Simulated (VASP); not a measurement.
Runs of VASP 6.6.1 on TaRu. Symmetry: Pm-3m, No. 221, cubic system. The conventional cell has a = 3.187 Å, b = 3.187 Å, c = 3.187 Å, α = 90.00°, β = 90.00°, γ = 90.00°. Ta (site symmetry m-3m) is surrounded by 8 Ru at 2.76 Å. Ru (site symmetry m-3m) has 8 Ta at 2.76 Å as nearest neighbours. 

```tsv
task	level	cell	k mesh	cutoff (eV)	gap on the mesh (eV)	pressure (GPa)
relaxation of cell and atoms	PBE	relaxed	14 × 14 × 14	600	none	0.0
single point	PBEsol	Pm-3m, 15.98 Å³/atom	14 × 14 × 14, shifted	520	none	(a)
single point	PBE	Pm-3m, 16.19 Å³/atom	6 × 6 × 6	520	none	-3.0
single point	PBE	Pm-3m, 15.98 Å³/atom	14 × 14 × 14	520	none	0.1
```

Alike in all rows: potentials or basis VASP PAW PBE potentials, release 64 (Ta_pv, Ru_pv); no spin polarisation; smearing gaussian 0.1 eV.

Estimate the missing entries.

(a) -8.0.

Caveats: the PAW data sets were made with another functional, which shifts forces and pressure a little (some runs).

A k mesh can miss the band edges, and the runs leave out spin-orbit coupling on Ru, Ta.

A gap of «none» marks a metal or a gap under the smearing width.

Wall-clock times with 2 atoms in the input: PBE single point (2 runs), 6.8 to 27 s each; PBEsol single point, 19 s; PBE cell relaxation, 1.9 min. They ran on one MPI rank of Intel Xeon Platinum 8488C (Sapphire Rapids). The times give a sense of scale, and aren't a controlled comparison. The hosts were shared with other jobs.
